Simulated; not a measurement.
## YbCd2Sb2: single point, PBE (computed with an electronic-structure code, plane waves, PAW)

Run with:

```bash
dft run input.yaml --threads 8 --pin off --max-ram 12288MiB --backend cpu --events-out ev --progress --plain --runs-dir out
```

input.yaml:

```yaml
crystal:
  lattice:
    - [4.7176656946, 0.0, 0.0]
    - [-2.3588328473, 4.0856183381, 0.0]
    - [0.0, 0.0, 7.6041132303]
  atoms:
    - { symbol: Cd, position: [0.3333333333, 0.6666666667, 0.36807] }
    - { symbol: Cd, position: [0.6666666667, 0.3333333333, 0.63193] }
    - { symbol: Sb, position: [0.3333333333, 0.6666666667, 0.766446] }
    - { symbol: Sb, position: [0.6666666667, 0.3333333333, 0.233554] }
    - { symbol: Yb, position: [0.0, 0.0, 0.0] }
basis:
  ecutwfc: 420
  ecutrho_ratio: 4
kpoints:
  mp_grid: { grid: [6, 6, 4] }
hamiltonian:
  xc: pbe
scf:
  occupations: { method: gaussian, width: 0.05 }
output:
  forces: true
  stress: true
  eigenvalues: true
```

Question: What does this run give?

Answer: gap on the mesh zero (metallic on this mesh); pressure -0.2 GPa.

Output (shortened):

```
Engine: dft, aarch64-unknown-linux-gnu
Crystal: 5 atoms, lattice volume = 146.566 Å³
Basis set: ecut = 420 eV, 2863 PW (Γ), exchange–correlation on 64×64×108 points (8 copies of the dense FFT grid, shifted against one another)
Bands: 57, of which v1, the nominal top of the filled ones, is band 47 counted from 1 (46 counted from 0)
Symmetry: 12 space group operations
Space group: P-3m1 (ITA 164), of the structure as read, at distance tolerance 5.3e-5 Å
k-points: 24 of 144
Initial wavefunctions: pseudopotential atomic-orbital guess
Functional: x = pbe(κ = 0.804, μ = 0.2195149727645171), c = pbe(β = 0.06672455060314922)
[…]
SCF iter   7: F=—  HF=-43275.015993 eV  |F-HF|=—  |Δ(HF+E_count)|=   5.61e-6  Δρ=2.30e-5  dr2=8.26e-7  ethr=4.93e-9  ⟨swp⟩=2.0  Hψ=2171  notcnv=0  defer=78
SCF iter   8: F=-43275.015993 eV  HF=-43275.015993 eV  |F-HF|=1.61e-8  |Δ(HF+E_count)|=   1.00e-7  Δρ=4.48e-6  dr2=2.11e-8  ethr=1.06e-10  ⟨swp⟩=10.8  Hψ=8292  notcnv=0
SCF 1 converged in 8 iterations: F = -43275.015993 eV  dr2 = 2.11e-8
  greatest PAW one-centre occupation: 1.000 electrons in one spin orbital (limit 2), on the Cd atom at site 1 (counted from 0), in its partial waves of l = 0
SCF converged after 8 iterations
Free energy (F): -43275.015993 eV
Harris-Foulkes:  -43275.015993 eV  (|F-HF|=1.61e-8)
Internal energy: -43275.014587 eV  (E = F + TS)
E sigma→0 (E₀):  -43275.015290 eV
Entropy (-TS):   -0.001406 eV (-0.281 meV/atom)
Fermi energy:    10.901827 eV
--- Forces (eV/Å), atoms counted from 1 ---
  atom   1  Cd     0.00000000     0.00000000     0.01397613
  atom   2  Cd     0.00000000     0.00000000    -0.01397613
  atom   3  Sb    -0.00000000    -0.00000000     0.02845527
  atom   4  Sb     0.00000000    -0.00000000    -0.02845527
  atom   5  Yb     0.00000000     0.00000000     0.00000000
--- Stress (GPa, compression-positive) ---
        0.152789       0.000000       0.000000
        0.000000       0.152789       0.000000
        0.000000       0.000000      -0.779187
  P = ⅓ Tr σ = -0.1579 GPa (-1.579 kbar)
```

Time: 4.2 s on 8 threads of Arm Neoverse N1 (shared host), peak memory 0.74 GiB.

Caveats: spin–orbit coupling is left out; the structure was taken from the Materials Project database, whose cells are computed, and wasn't matched to a measured crystal; without a Hubbard U or exact exchange f levels lie too near the Fermi level, so a zero gap can be false.
